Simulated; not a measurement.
**How much do the gradients of Ta₅Si₃ depend on the method?**

Cell: a structure deposited in the COD, ions relaxed with PBE at fixed cell.

Space group I4/mcm (No. 140); a = 6.5170, c = 11.8730 Å.

| site | Wyckoff | site symmetry | x | y | z |
| --- | --- | --- | --- | --- | --- |
| Ta1 | 16l | ..m | 0.1646 | 0.6646 | 0.1503 |
| Ta9 | 4c | 4/m.. | 0.0000 | 0.0000 | 0.0000 |
| Si11 | 4a | 422 | 0.0000 | 0.0000 | 0.2500 |
| Si13 | 8h | m.2m | 0.8699 | 0.3699 | 0.5000 |

One atom of each set is listed; the run and its k-mesh use a cell of 16 atoms with edges of 7.52, 7.52, 7.52 Å.

First run. Method: Kohn–Sham DFT, PBE, plane waves and PAW, scalar-relativistic, 420 eV cutoff, Γ-centred 8×8×8 k-points, Fermi–Dirac smearing 0.05 eV.

```json
{"site": "Ta1", "V_zz (10²¹ V/m²)": "-9.27", "η": "0.76"}
{"site": "Ta9", "V_zz (10²¹ V/m²)": "12.54", "η": "0.00"}
{"site": "Si11", "V_zz (10²¹ V/m²)": "1.95", "η": "0.00"}
{"site": "Si13", "V_zz (10²¹ V/m²)": "2.27", "η": "0.67"}
```

Second run. The same atoms and settings, except that the functional is PBEsol.

Problem. Given the first result, estimate the second.

Solution. 

```csv
site,V_zz,η,change of V_zz
Ta1,-9.24,0.76,+0.03
Ta9,12.42,0.00,-0.12
Si11,1.96,0.00,+0.01
Si13,2.24,0.68,-0.03
```

The largest change of V_zz is on Ta9, from 12.54 to 12.42. In per cent, |V_zz| changes by -1 to 0 on Ta, -2 on Si (all sites that start above 2).

The run finds no gap above 0.1 eV (a metal, or nearly one), so the gradients can move by 10 % or more with the k-mesh. Without spin–orbit coupling the gradients at and beside Ta can be off by some per cent, at some sites by more.
For the first run: With these PAW files V_zz is typically within 2 to 3 % of all-electron values, but misses above 10 % occur on Ta.

Cost: of two timed runs behind this (inputs of 16 atoms), the shorter took 29 s of wall time and the longer 63 s, on 4 threads of Intel Xeon Platinum 8488C (Sapphire Rapids). Launch command: `dft run input.yaml --threads 4 --pin off --max-ram 8192MiB --backend cpu --events-out ev --progress --plain --runs-dir out`. The hosts were shared with other jobs. The program was a development build.
